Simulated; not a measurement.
# RbCl: the effect of functional

RbCl:

```
CELL_PARAMETERS angstrom
0.00000 3.31708 3.31708
3.31708 0.00000 3.31708
3.31708 3.31708 0.00000
ATOMIC_POSITIONS crystal
Rb 0.00000 0.00000 0.00000
Cl 0.50000 0.50000 0.50000
```

The cell isn't the ideal one: volume scaled by 1.04.

Alike in all runs:

| Item | Value |
| --- | --- |
| Program | unnamed code |
| Task | single point |
| Potentials or basis | all-electron LAPW, scalar-relativistic |
| Cutoff | 126 eV (chosen from the basis error) |
| Basis error allowed | 0.001 eV/atom |
| k mesh | 7 × 7 × 7 |
| Occupations | fermi-dirac, width 0.05 eV |
| Spin | no spin polarisation |

Q: One run gave: gap on the mesh 5.52 eV; pressure -0.1 GPa. Which functional did it use?
A. PBEsol
B. LDA
C. r2SCAN

A: C.

```tsv
functional	gap on the mesh (eV)	pressure (GPa)
LDA	4.48	-1.9
PBEsol	4.78	-0.6
r2SCAN	5.52	-0.1
```

Caveats: an odd mesh through Γ misses points on the zone boundary, where band edges often lie.

Wall time of the runs with 2 atoms in the input: LDA single point, 3.8 s; PBEsol single point, 3.9 s; r2SCAN single point, 5.5 s. They ran on one thread of Arm Neoverse V1. Each time covers all that its run computed. The hosts were shared with other jobs. The program was a development build.
